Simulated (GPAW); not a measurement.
**LiAg in GPAW: convergence with basis set**

Input of the first run (basis set lcao:sz(dzp)); the others differ in this setting and in those tied to it:

Contents of run.py:

```python
from ase.dft.bandgap import bandgap
from ase.io import read, write
from gpaw import GPAW

atoms = read('POSCAR')

calc = GPAW(mode='lcao',
            h=0.16,
            basis='sz(dzp)',
            xc='PBE',
            kpts={'size': (8, 8, 8), 'gamma': True},
            occupations={'name': 'fermi-dirac', 'width': 0.05},
            convergence={'density': 1e-05, 'energy': 1e-05},
            maxiter=100,
            txt='gpaw.txt')
atoms.calc = calc
energy = atoms.get_potential_energy()
forces = atoms.get_forces()
calc.write('gs.gpw')
write('result.traj', atoms)
print(f'Energy: {energy:.6f} eV')
print('Forces (eV/A):')
print(forces.round(4))
print('Fermi level:', round(calc.get_fermi_level(), 4), 'eV')
print(f'Gap: {bandgap(calc)[0]:.4f} eV, direct: {bandgap(calc, direct=True)[0]:.4f} eV')
```

POSCAR

```
LiAg
1.0
    3.1680000000      0.0000000000      0.0000000000
    0.0000000000      3.1680000000      0.0000000000
    0.0000000000      0.0000000000      3.1680000000
Ag Li
1 1
Direct
    0.5000000000      0.5000000000      0.5000000000
    0.0000000000      0.0000000000      0.0000000000
```

Potentials or basis: GPAW PAW data sets (gpaw-data 1.2.1), lcao:sz(dzp).

Run with:

```sh
$ OMP_NUM_THREADS=1 python run.py
```

Hardware: 1 thread of Arm Neoverse V1, on a shared host.

```csv
basis set,"energy less the tightest run, at zero smearing (meV/atom)",SCF cycles,CPU time (s),peak memory (GiB)
lcao:sz(dzp),774.84,8,190,0.22
lcao:szp(dzp),337.59,9,440,0.24
lcao:dz(dzp),378.70,9,310,0.24
lcao:dzp,179.94,10,630,0.26
fd,-7.57,14,64,0.35
pw,0.00,10,19,0.19
```

Not settled before the last step: the energy (to 1 meV/atom). The tightest run that finished is the yardstick and may itself not be fully converged.
